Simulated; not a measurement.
**HfTe2: from a first cell to all-electron results**

Aim: relax HfTe2, then solve it with and without frozen cores. Methods of the runs shown: PAW and LAPW. Its runs: cell and atoms relaxed (PAW); the reference run (LAPW and PAW).

Program: an electronic-structure code. Level of theory: DFT PBEsol, with the methods named in each step. These are calculated values, not measurements.

## (1) The structure to begin with

It takes space group P-3m1 (No. 164, trigonal). The conventional cell has a = 3.992 Å, b = 3.992 Å, c = 7.032 Å, α = 90.00°, β = 90.00°, γ = 120.00°. Hf (site symmetry -3m) has 6 Te at 2.89 Å as nearest neighbours. Around Te (site symmetry 3m) lie 3 Hf at 2.89 Å.

Structure file:

```xyz
3
Lattice="3.9924 0.0000 0.0000 -1.9962 3.4575 0.0000 0.0000 0.0000 7.0324" Properties=species:S:1:pos:R:3 pbc="T T T"
Hf    0.0000    0.0000    0.0000
Te    0.0000    2.3050    1.7391
Te    1.9962    1.1525    5.2933
```

Atoms are numbered in the order of the input: Hf1, Te2, Te3.

## (2) Cell and atoms relaxed, PAW

File input.yaml:

```yaml
crystal:
  lattice:
    - [3.9924001523, 0.0, 0.0]
    - [-1.9962000762, 3.457519954, 0.0]
    - [0.0, 0.0, 7.03236271]
  atoms:
    - { symbol: Hf, position: [0.0, 0.0, 0.0] }
    - { symbol: Te, position: [0.3333333333, 0.6666666667, 0.24730065] }
    - { symbol: Te, position: [0.6666666667, 0.3333333333, 0.75269935] }
kpoints:
  mp_grid: { grid: [10, 10, 5] }
scf:
  occupations: { method: fermi_dirac, width: 0.05 }
hamiltonian:
  xc: pbesol
  pseudopotentials: { kind: paw }
output:
  forces: true
  stress: true
  write_density: true
  write_potential: true
  elf: true
  volumetric_format: npy
relax:
  f_tol: 0.005
  max_steps: 50
  cell: {}
```

Started as:

```sh
dft run input.yaml --threads 1 --pin off --max-ram 3072MiB --backend cpu --events-out ev --progress --plain --runs-dir out
```

What it wrote (excerpt; [...] marks lines left out):

```text
[...]
Pseudopotentials: kind: paw
Pseudopotential: Hf, paw, valence charge 26, recommended cutoff 420 eV (normal)
Pseudopotential: Te, paw, valence charge 16, recommended cutoff 420 eV (normal)
Functional definition: PBEsol
[...]
Crystal: 3 atoms, lattice volume = 97.073 Å³
Basis set: ecut = 420 eV, 1943 PW (Γ), exchange–correlation on 54×54×96 points (8 copies of the dense FFT grid, shifted against one another)
Bands: 35, of which v1, the nominal top of the filled ones, is band 29 counted from 1 (28 counted from 0)
Symmetry: 12 space group operations
Space group: P-3m1 (ITA 164), of the structure as read, at distance tolerance 4.6e-5 Å
k-points: 58 of 500
[...]
SCF iter   1: F=—  HF=-29403.422968 eV  |F-HF|=—  |Δ(HF+E_count)|=         —  Δρ=2.53e-3  dr2=9.35e-3  ethr=1.77e-3  ⟨swp⟩=6.2  Hψ=7950  notcnv=0
[...]
relax step   1: F+E_penalty+E_count = -29403.42136908 eV  Δ(F+E_penalty+E_count) = +0.000e0 eV  max|allowed force component| = 1.361e-2 eV/Å  Δτ_max = 0.0000 Å  P = -1.969 GPa  Ω = 97.073 Å³  (7 SCF iters, dr2 threshold 1.00e-7 eV, accepted)
[...]
relax step   4: F+E_penalty+E_count = -29403.49562828 eV  Δ(F+E_penalty+E_count) = -6.758e-3 eV  max|allowed force component| = 1.581e-2 eV/Å  Δτ_max = 0.0379 Å  P = -0.045 GPa  Ω = 86.373 Å³  energy of the carried Pulay correction = +2.071e-3 eV  (6 SCF iters, dr2 threshold 3.00e-7 eV, accepted)
[...]
relax step   5: F+E_penalty+E_count = -29403.49585122 eV  Δ(F+E_penalty+E_count) = -2.229e-4 eV  max|allowed force component| = 1.407e-3 eV/Å  Δτ_max = 0.0089 Å  P = +0.029 GPa  Ω = 85.910 Å³  energy of the carried Pulay correction = +2.168e-3 eV  (6 SCF iters, dr2 threshold 1.56e-8 eV, accepted)
[...]
SCF iter   1: F=—  HF=-29403.495822 eV  |F-HF|=—  |Δ(HF+E_count)|=         —  Δρ=2.52e-4  dr2=2.04e-4  ethr=3.59e-7  ⟨swp⟩=2.3  Hψ=9237  notcnv=0
```

## (3) More of the same log: cell and atoms relaxed, PAW files

Output, continued (excerpt; [...] marks lines left out):

```text
[...]
SCF iter   2: F=—  HF=-29403.495849 eV  |F-HF|=—  |Δ(HF+E_count)|=   2.77e-5  Δρ=2.80e-4  dr2=3.45e-4  ethr=3.51e-7  ⟨swp⟩=2.1  Hψ=3669  notcnv=0
[...]
relax step   6: F+E_penalty+E_count = -29403.49577897 eV  Δ(F+E_penalty+E_count) = +7.225e-5 eV  max|allowed force component| = 2.140e-2 eV/Å  Δτ_max = 0.0011 Å  P = -0.098 GPa  Ω = 86.086 Å³  energy of the carried Pulay correction = +2.131e-3 eV  (6 SCF iters, dr2 threshold 1.16e-8 eV, [...]
relax step   7: F+E_penalty+E_count = -29403.49585542 eV  Δ(F+E_penalty+E_count) = -4.193e-6 eV  max|allowed force component| = 1.728e-4 eV/Å  Δτ_max = 0.0016 Å  P = +0.004 GPa  Ω = 85.997 Å³  energy of the carried Pulay correction = +2.150e-3 eV  (7 SCF iters, accepted)
[...]
--- Stress (GPa, compression-positive) ---
       -0.005637       0.000000       0.000000
        0.000000      -0.005637       0.000000
        0.000000       0.000000      -0.004324
  P = ⅓ Tr σ = -0.0052 GPa (-0.052 kbar)
--- Band table (eV; the first three rows and the last of 58) ---
[...]
--- Relaxed structure (7 steps of the walk, 6 accepted, 1 SCFs on fresh bases) ---
  F+E_penalty+E_count = -29403.49394537 eV   max|allowed force component| = 2.830e-4 eV/Å   (the final SCF, on the basis selected at the relaxed cell)
  cell:  # Å, volume = 85.9974 Å³
    - [3.8766935853198152, 2.8030863782743058e-11, 6.60499397215339e-18]
    - [-1.938346792684183, 3.357315127561121, -1.3209987944306777e-17]
    - [1.1634283022239582e-17, -2.0151169303818456e-17, 6.607418745552728]
  atoms:
    - { symbol: Hf, position: [-7.820536692278175e-35, -7.60108961985832e-35, 0.0] }
    - { symbol: Te, position: [0.3333333333333333, 0.6666666666666667, 0.26975160192258235] }
    - { symbol: Te, position: [0.6666666666666665, 0.3333333333333333, 0.7302483980774177] }
```

Run time: 90 s. Hardware: 1 thread of Arm Neoverse V2, shared host; peak memory 0.47 GiB.

Relaxation path:

| step | energy from step 1 (eV/cell) | largest force component (eV/Å) | pressure (GPa) | volume (Å³) |
| --- | --- | --- | --- | --- |
| 1 | 0.0000 | 0.0136 | -1.97 | 97.07 |
| 2 | -0.0539 | 0.1393 | 0.08 | 85.90 |
| 3 | -0.0675 | 0.1292 | 0.39 | 87.40 |
| 4 | -0.0743 | 0.0158 | -0.04 | 86.37 |
| 5 | -0.0745 | 0.0014 | 0.03 | 85.91 |
| 6x | -0.0744 | 0.0214 | -0.10 | 86.09 |
| 7 | -0.0745 | 0.0002 | 0.00 | 86.00 |
| 8 | -0.0726 | 0.0003 | -0.01 | 86.00 |

Step 1 is the start. Step 8 repeats the geometry before on a plane-wave basis chosen anew for that cell, so the energy can jump there without any move; the table keeps such jumps. 1 step was tried and not accepted (marked x).

| input's cell | before | after | change |
| --- | --- | --- | --- |
| a (Å) | 3.992 | 3.877 | -2.9 % |
| b (Å) | 3.992 | 3.877 | -2.9 % |
| c (Å) | 7.032 | 6.607 | -6.0 % |
| volume (Å³/atom) | 32.36 | 28.67 | -11.4 % |

The largest move, 0.15 Å, apart from the change of the cell, is shared by several atoms, Te2 among them.

In short: pressure -0.01 GPa; no gap.

## (4) The relaxed cell, LAPW

File input.yaml:

```yaml
crystal:
  lattice:
    - [3.8766935853, 0.0, 0.0]
    - [-1.9383467927, 3.3573151276, 0.0]
    - [0.0, 0.0, 6.6074187456]
  atoms:
    - { symbol: Hf, position: [0.0, 0.0, 0.0] }
    - { symbol: Te, position: [0.3333333333, 0.6666666667, 0.2697516019] }
    - { symbol: Te, position: [0.6666666667, 0.3333333333, 0.7302483981] }
kpoints:
  mp_grid: { grid: [10, 10, 5] }
  band_path:
    path:
      - [0.0, 0.0, 0.0]
      - [0.5, 0.0, 0.0]
      - [0.3333333333, 0.3333333333, 0.0]
      - [0.0, 0.0, 0.0]
      - [0.0, 0.0, 0.5]
      - [0.5, 0.0, 0.5]
      - [0.3333333333, 0.3333333333, 0.5]
      - [0.0, 0.0, 0.5]
      - [0.5, 0.0, 0.5]
    npoints: 14
scf:
  occupations: { method: fermi_dirac, width: 0.05 }
hamiltonian:
  xc: pbesol
  pseudopotentials: { kind: all_electron, lapw: { basis_error: 0.0005 } }
output:
  forces: true
  stress: true
  eigenvalues: true
  populations: true
  dos: { projected: true, de: 0.2, e_range: [-14, 8] }
```

Started as:

```sh
dft run input.yaml --threads 1 --pin off --max-ram 3072MiB --backend cpu --events-out ev --progress --plain --runs-dir out
```

What it wrote:

```text
Hf: projections on atomic orbitals take those of the free atom 1s2 2s2 2p6 3s2 3p6 3d10 4s2 4p6 4d10 4f14 5s2 5p6 5d2 6s2, of charge +0.00 (hamiltonian.pseudopotentials.projection_atoms)
Te: projections on atomic orbitals take those of the free atom 1s2 2s2 2p6 3s2 3p6 3d10 4s2 4p6 4d10 5s2 5p4, of charge +0.00 (hamiltonian.pseudopotentials.projection_atoms)
LAPW: plane waves up to 8.451 Å⁻¹, error target 5.0e-4 eV per atom; small_component_spin mean_spin; Te in spheres of 1.395 Å, 24 of its electrons in bands, Dirac shells []; Hf in spheres of 1.467 Å, 42 of its electrons in bands, Dirac shells []
Engine: dft
Pseudopotentials: kind: all_electron
Pseudopotential: Hf, LAPW, valence charge 42, Koelling and Harmon's equation, gaussian nucleus
Pseudopotential: Te, LAPW, valence charge 24, Koelling and Harmon's equation, gaussian nucleus
Functional definition: PBEsol
  exchange = pbesol_x
  correlation = pbesol_c
Crystal: 3 atoms, lattice volume = 85.997 Å³
Basis set: ecut = 272.0799624750252 eV, 881 PW (Γ), exchange–correlation at level 2
Bands: 54, of which v1, the nominal top of the filled ones, is band 45 counted from 1 (44 counted from 0)
Symmetry: 12 space group operations
Space group: P-3m1 (ITA 164), of the structure as read, at distance tolerance 4.4e-5 Å
k-points: 58 of 500
Non-local potential: Hf, projectors of the file, none
Non-local potential: Te, projectors of the file, none
Initial density: superposition of atomic densities (chi_scale 0.1, normalization cell, long waves kept (reshape's long-wave potential 0.16 eV rms))
Initial wavefunctions: plane waves of lowest kinetic energy (no species holds an atomic orbital)
Functional: x = pbesol(κ = 0.804, μ = 0.12345679012345678), c = pbesol(β = 0.046)
iter 1 solved again at ethr=6.66e-4 eV; its pass at ethr=1.00e-1 eV (dr2=6.00e-1 eV) is discarded
SCF iter   1: F=—  HF=-779741.497289 eV  |F-HF|=—  |Δ(HF+E_count)|=         —  Δρ=2.21e-2  dr2=6.01e-1  ethr=6.66e-4  ⟨swp⟩=2.6  Hψ=19256  notcnv=0
preconditioner: auto → LDOS  [metal: Δε(μ)=0.031 eV  Ē_g=12.532 eV  σ=0.050 eV  W_gap=0.15  n_scr=34 (ndim 8)  ℏωp=21.9 eV  f_vac=0.075  D(μ)=0.79/eV (n_scr^D=2)  β→1.0]
SCF iter   2: F=—  HF=-779741.501325 eV  |F-HF|=—  |Δ(HF+E_count)|=   4.04e-3  Δρ=1.15e-2  dr2=3.64e-1  ethr=6.66e-4  ⟨swp⟩=3.0  Hψ=10251  notcnv=0
iter 3 solved again at ethr=2.94e-5 eV; its pass at ethr=4.04e-4 eV (dr2=2.64e-2 eV) is discarded
SCF iter   3: F=—  HF=-779741.311815 eV  |F-HF|=—  |Δ(HF+E_count)|=   1.90e-1  Δρ=3.45e-3  dr2=2.61e-2  ethr=2.94e-5  ⟨swp⟩=2.0  Hψ=16174  notcnv=0
SCF iter   4: F=—  HF=-779741.269953 eV  |F-HF|=—  |Δ(HF+E_count)|=   4.19e-2  Δρ=1.54e-3  dr2=6.30e-3  ethr=2.90e-5  ⟨swp⟩=2.0  Hψ=9295  notcnv=0
SCF iter   5: F=—  HF=-779741.267665 eV  |F-HF|=—  |Δ(HF+E_count)|=         —  Δρ=4.77e-4  dr2=2.10e-4  ethr=7.00e-6  ⟨swp⟩=2.0  Hψ=9293  notcnv=0
the basis was enlarged: its passes take 454.1 KiB over the memory plan, 1 of 1 planned eigensolver slots
SCF iter   6: F=—  HF=-779741.267692 eV  |F-HF|=—  |Δ(HF+E_count)|=   2.71e-5  Δρ=1.20e-4  dr2=7.60e-6  ethr=2.33e-7  ⟨swp⟩=2.0  Hψ=9293  notcnv=0
SCF iter   7: F=—  HF=-779741.267698 eV  |F-HF|=—  |Δ(HF+E_count)|=   5.51e-6  Δρ=2.64e-5  dr2=4.40e-7  ethr=8.44e-9  ⟨swp⟩=2.3  Hψ=9309  notcnv=0
SCF iter   8: F=-779741.267698 eV  HF=-779741.267698 eV  |F-HF|=8.96e-9  |Δ(HF+E_count)|=   3.82e-7  Δρ=5.40e-6  dr2=2.73e-8  ethr=4.89e-10  ⟨swp⟩=2.0  Hψ=9295  notcnv=0
SCF 1 converged in 8 iterations: F = -779741.267698 eV  dr2 = 2.73e-8
NSCF: frozen V_eff on 113 k-points
SCF converged after 8 iterations
Free energy (F): -779741.267698 eV
Harris-Foulkes:  -779741.267698 eV  (|F-HF|=8.96e-9)
Internal energy: -779741.259912 eV  (E = F + TS)
E sigma→0 (E₀):  -779741.263805 eV
Entropy (-TS):   -0.007786 eV (-2.595 meV/atom)
Fermi energy:    13.616402 eV
--- Per-component energies (eV) ---
  E_band       = -6274.428653
  E_kinetic    = 846617.960877
  E_xc         = -17715.357232
  E_electrostatic = -1608643.863557  (all electrons and nuclei)
  E_smearing   = -0.007786  (= −TS)
  E_closure    = 0.000000  (closes the sum)
  E_atoms      = -779723.903876  (free atoms, spherical and without spin; not in F)
  Σ components = -779741.267698   (vs F -779741.267698, Δ=0.00e0)
  Basis errors (estimates in eV, not in F): energy 2.1e-4 per atom: plane waves 1.9e-4 (1.0e-4 summed), levels above the bands 9.9e-69, relativity 1.4e-8, radial functions 2.1e-5, core shells 1.2e-8; eigenvalues (radial functions only) 5.6e-7; not estimated: angular momenta, meshes, grids; target (lapw.basis_error) 5.0e-4; muffin-tin radii Te 1.395 Å, Hf 1.467 Å
--- Forces (eV/Å), atoms counted from 1 ---
  atom   1  Hf    -0.00000000    -0.00000000     0.00000000
  atom   2  Te    -0.00000000    -0.00000000     0.00191303
  atom   3  Te     0.00000000     0.00000000    -0.00191303
  max |Σ_I F_I| component: 1.16e-18 eV/Å
--- Stress (GPa, compression-positive) ---
        0.008652      -0.000000       0.000000
       -0.000000       0.008652       0.000000
        0.000000       0.000000       0.011348
  P = ⅓ Tr σ = 0.0096 GPa (0.096 kbar)
--- Band table (eV; the first three rows and the last of 58) ---
  k-point 0: bands = ["-360.2424", "-360.2424", "-360.2279", "-188.3368", "-188.3368", "-188.3267", "-188.3073", "-188.3073", "-145.2269", "-145.2269", "-95.3341", "-95.3341", "-95.3340", "-95.3340", "-95.3302", "-95.3301", "-49.0322", "-22.8006", "-22.8006", "-22.8002", "-22.8002", "-22.7822", "-22.7822", "-22.7822", "-22.7819", "-22.7819", "-22.7807", "-17.6688", "-17.6531", "-17.6531", "0.9539", "0.9798", "0.9822", "0.9941", "0.9941", "0.9994", "0.9994", "1.1236", "2.7687", "8.0180", "11.5888", "11.5888", "13.8850", "14.2393", "14.2393", "14.3002", "14.6318", "14.6318", "17.4955", "17.4955", "18.0554", "18.2332", "21.1205", "21.1205"]
  k-point 1: bands = ["-360.2424", "-360.2424", "-360.2279", "-188.3368", "-188.3368", "-188.3267", "-188.3073", "-188.3073", "-145.2269", "-145.2269", "-95.3341", "-95.3341", "-95.3340", "-95.3340", "-95.3302", "-95.3301", "-49.0322", "-22.8026", "-22.8026", "-22.7981", "-22.7981", "-22.7825", "-22.7825", "-22.7820", "-22.7816", "-22.7816", "-22.7808", "-17.6688", "-17.6531", "-17.6531", "0.9513", "0.9783", "0.9823", "0.9941", "0.9941", "0.9994", "0.9994", "1.2334", "2.5586", "8.4334", "11.6194", "11.6194", "12.7127", "14.1175", "14.1175", "14.6213", "14.6213", "14.8472", "17.7170", "17.7170", "18.1786", "18.9190", "21.2011", "21.2011"]
  k-point 2: bands = ["-360.2424", "-360.2424", "-360.2279", "-188.3368", "-188.3368", "-188.3267", "-188.3073", "-188.3073", "-145.2269", "-145.2269", "-95.3341", "-95.3341", "-95.3340", "-95.3340", "-95.3302", "-95.3301", "-49.0322", "-22.8040", "-22.8040", "-22.7967", "-22.7967", "-22.7828", "-22.7828", "-22.7817", "-22.7813", "-22.7813", "-22.7812", "-17.6688", "-17.6531", "-17.6531", "0.9492", "0.9775", "0.9823", "0.9941", "0.9941", "0.9994", "0.9994", "1.5117", "2.1311", "9.4337", "11.2260", "11.6726", "11.6726", "13.9343", "13.9343", "14.6027", "14.6027", "15.0634", "18.1021", "18.1021", "18.4632", "20.0183", "21.2170", "21.2170"]
  k-point 57: bands = ["-360.2424", "-360.2424", "-360.2279", "-188.3368", "-188.3368", "-188.3267", "-188.3073", "-188.3073", "-145.2269", "-145.2269", "-95.3341", "-95.3341", "-95.3341", "-95.3341", "-95.3302", "-95.3302", "-49.0298", "-22.8053", "-22.8007", "-22.8000", "-22.7957", "-22.7815", "-22.7810", "-22.7802", "-22.7795", "-22.7773", "-22.7769", "-17.7255", "-17.7071", "-17.6377", "0.9692", "0.9712", "0.9843", "0.9899", "0.9934", "0.9945", "1.0004", "2.9648", "3.0826", "9.1223", "9.4696", "9.9186", "10.6178", "11.5068", "11.6574", "15.0996", "15.2400", "15.8873", "17.7040", "18.5423", "19.2460", "19.8763", "20.4011", "21.0881"]
--- Löwdin populations: 3 sites ---
  site symbol       q [e]
     0     Hf     71.6578
     1     Te     52.0935
     2     Te     52.0935
  spilling = 0.000882 (of n_electrons = 176.000000)
```

It took 2 min on 1 thread of Arm Neoverse V2, shared host; peak memory 0.71 GiB.

This run gives: pressure 0.01 GPa; no gap.

Levels at the path's labelled points, in eV from the Fermi level:

| point | band 42 | band 43 | band 44 | band 45 | band 46 | band 47 | band 48 |
| --- | --- | --- | --- | --- | --- | --- | --- |
| Γ | -2.03 | 0.27 | 0.62 | 0.62 | 0.68 | 1.02 | 1.02 |
| M | -2.84 | -2.75 | -2.06 | -1.31 | 0.01 | 2.69 | 2.79 |
| K | -3.88 | -2.53 | -2.53 | -2.26 | 1.62 | 2.59 | 2.59 |
| Γ | -2.03 | 0.27 | 0.62 | 0.62 | 0.68 | 1.02 | 1.02 |
| A | -1.93 | -1.93 | 0.29 | 0.29 | 0.98 | 0.98 | 1.47 |
| L | -2.78 | -2.39 | -1.08 | -0.73 | -0.29 | 2.68 | 2.81 |
| H | -4.12 | -3.19 | -2.00 | -2.00 | 1.71 | 1.71 | 1.76 |
| A | -1.93 | -1.93 | 0.29 | 0.29 | 0.98 | 0.98 | 1.47 |
| L | -2.78 | -2.39 | -1.08 | -0.73 | -0.29 | 2.68 | 2.81 |

States per cell in windows of 1 eV (zero at the Fermi level; grid of 0.20 eV, so sharp peaks spill over the borders):

| from | to | total | Te 5p | Hf 5d |
| --- | --- | --- | --- | --- |
| -10 | -9 | 0.00 | 0.00 | 0.00 |
| -9 | -8 | 0.00 | 0.00 | 0.00 |
| -8 | -7 | 0.00 | 0.00 | 0.00 |
| -7 | -6 | 0.00 | 0.00 | 0.00 |
| -6 | -5 | 0.22 | 0.14 | 0.04 |
| -5 | -4 | 2.17 | 1.53 | 0.32 |
| -4 | -3 | 1.76 | 1.30 | 0.31 |
| -3 | -2 | 3.54 | 2.42 | 0.94 |
| -2 | -1 | 3.21 | 2.28 | 0.78 |
| -1 | 0 | 1.00 | 0.75 | 0.21 |
| 0 | 1 | 1.32 | 0.34 | 0.90 |
| 1 | 2 | 1.62 | 0.38 | 1.14 |
| 2 | 3 | 3.16 | 0.47 | 2.35 |
| 3 | 4 | 2.11 | 0.59 | 0.98 |
| 4 | 5 | 2.24 | 0.62 | 0.78 |

## (5) The relaxed cell, PAW

File input.yaml:

```yaml
crystal:
  lattice:
    - [3.8766935853, 0.0, 0.0]
    - [-1.9383467927, 3.3573151276, 0.0]
    - [0.0, 0.0, 6.6074187456]
  atoms:
    - { symbol: Hf, position: [0.0, 0.0, 0.0] }
    - { symbol: Te, position: [0.3333333333, 0.6666666667, 0.2697516019] }
    - { symbol: Te, position: [0.6666666667, 0.3333333333, 0.7302483981] }
kpoints:
  mp_grid: { grid: [10, 10, 5] }
scf:
  occupations: { method: fermi_dirac, width: 0.05 }
hamiltonian:
  xc: pbesol
  pseudopotentials: { kind: paw }
output:
  forces: true
  stress: true
  eigenvalues: true
  populations: true
```

Started as:

```sh
dft run input.yaml --threads 1 --pin off --max-ram 3072MiB --backend cpu --events-out ev --progress --plain --runs-dir out
```

What it wrote (excerpt; [...] marks lines left out):

```text
[...]
Pseudopotentials: kind: paw
Pseudopotential: Hf, paw, valence charge 26, recommended cutoff 420 eV (normal)
Pseudopotential: Te, paw, valence charge 16, recommended cutoff 420 eV (normal)
Functional definition: PBEsol
[...]
Crystal: 3 atoms, lattice volume = 85.997 Å³
Basis set: ecut = 420 eV, 1691 PW (Γ), exchange–correlation on 54×54×90 points (8 copies of the dense FFT grid, shifted against one another)
Bands: 35, of which v1, the nominal top of the filled ones, is band 29 counted from 1 (28 counted from 0)
Symmetry: 12 space group operations
Space group: P-3m1 (ITA 164), of the structure as read, at distance tolerance 4.4e-5 Å
k-points: 58 of 500
[...]
SCF iter   1: F=—  HF=-29403.497177 eV  |F-HF|=—  |Δ(HF+E_count)|=         —  Δρ=2.93e-3  dr2=1.14e-2  ethr=1.77e-3  ⟨swp⟩=6.1  Hψ=7900  notcnv=0  defer=6
[...]
SCF iter   6: F=-29403.493945 eV  HF=-29403.493945 eV  |F-HF|=2.00e-8  |Δ(HF+E_count)|=   1.95e-7  Δρ=8.55e-6  dr2=5.77e-8  ethr=1.72e-10  ⟨swp⟩=7.3  Hψ=9701  notcnv=0
[...]
SCF converged after 6 iterations
Free energy (F): -29403.493945 eV
[...]
E sigma→0 (E₀):  -29403.490053 eV
Entropy (-TS):   -0.007785 eV (-2.595 meV/atom)
Fermi energy:    11.948190 eV
[...]
--- Forces (eV/Å), atoms counted from 1 ---
  atom   1  Hf     0.00000000     0.00000000     0.00000000
  atom   2  Te     0.00000000     0.00000000     0.00026128
  atom   3  Te    -0.00000000    -0.00000000    -0.00026128
[...]
--- Stress (GPa, compression-positive) ---
       -0.005169      -0.000000       0.000000
       -0.000000      -0.005169       0.000000
        0.000000       0.000000      -0.004413
  P = ⅓ Tr σ = -0.0049 GPa (-0.049 kbar)
--- Band table (eV; the first three rows and the last of 58) ---
[...]
--- Löwdin populations: 3 sites ---
  site symbol       q [e]
     0     Hf     25.6899
     1     Te     16.0755
     2     Te     16.0755
  spilling = 0.002743 (of n_electrons = 58.000000)
```

Wall time 11 s (1 thread of Arm Neoverse V2, shared host); peak memory 0.43 GiB.

In short: pressure 0.00 GPa; no gap.

## (6) All runs together

```
               run  pressure (GPa)  SCF cycles, all passes
Relaxed cell, LAPW            0.01                       8
 Relaxed cell, PAW            0.00                       6
```

## (7) Results

| quantity | value |
| --- | --- |
| volume, relaxed (PAW) | 28.666 Å³/atom, P-3m1 |
| gap (LAPW) | none |

Relaxing changes the volume by -11.4 %, to 28.67 Å³/atom. Bands cross the Fermi level: the crystal is a metal at this level. Hf 5d carries the largest share, 52 %, of the projected states within 0.3 eV of the Fermi level. The projection holds only the free atom's occupied shells (Hf 6s, Hf 5d, Te 5s, Te 5p in this range). PAW lies -0.01 GPa from LAPW in pressure. Spin-orbit coupling is left out, though the cell holds Hf; in elements this heavy it can shift bands and gaps by tenths of an eV.
